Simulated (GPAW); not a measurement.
The system is AlIr.

```
CELL_PARAMETERS angstrom
2.99455 0.00000 0.00000
0.00000 2.99455 0.00000
0.00000 0.00000 2.99455
ATOMIC_POSITIONS crystal
Ir 0.50000 0.50000 0.50000
Al 0.00000 0.00000 0.00000
```

The cell comes from a database or a generator and needn't be the stable form of this composition.

```yaml
Program: GPAW 26.7.0
Task: relaxation of cell and atoms
Functional: PBEsol
Dispersion: D3(BJ)
Potentials_or_basis: PAW data sets generated in the run's folder for this functional
Cutoff: 600 eV
Basis: pw
k_mesh: 9 × 9 × 9
Occupations: fermi-dirac, width 0.05 eV
Spin: no spin polarisation
```

At the start: pressure -7.4 GPa; volume 13.43 Å³/atom.

Question: Where does the relaxation end?

Answer: Over 3 steps the energy falls by 9.4 meV/atom and the volume is 13.02 Å³/atom (-3.0 %); space group Pm-3m (No. 221, to 0.05 Å).

The path:
```csv
step,energy change (eV),largest force (eV/Å),pressure (GPa),volume (Å³)
1,0.0000,0.0000,-7.40,26.85
2,-0.0129,0.0000,-4.25,26.50
3,-0.0188,0.0000,0.18,26.04
```

Final structure:
```
Ir Al
1.0
     2.96407    0.00000    0.00000
     0.00000    2.96407    0.00000
     0.00000    0.00000    2.96407
Ir Al
1 1
Direct
  0.50000 0.50000 0.50000
  0.00000 0.00000 0.00000
```

Caveat: the real-space grid changes only in steps as the cell moves; pairwise dispersion overbinds metals, which lowers pressure and volume.

Cost: the PBEsol+D3(BJ) cell relaxation behind this (2 atoms in its input) took 29 s of wall time on one thread of Arm Neoverse V2. The host was shared with other jobs, which can slow a run.
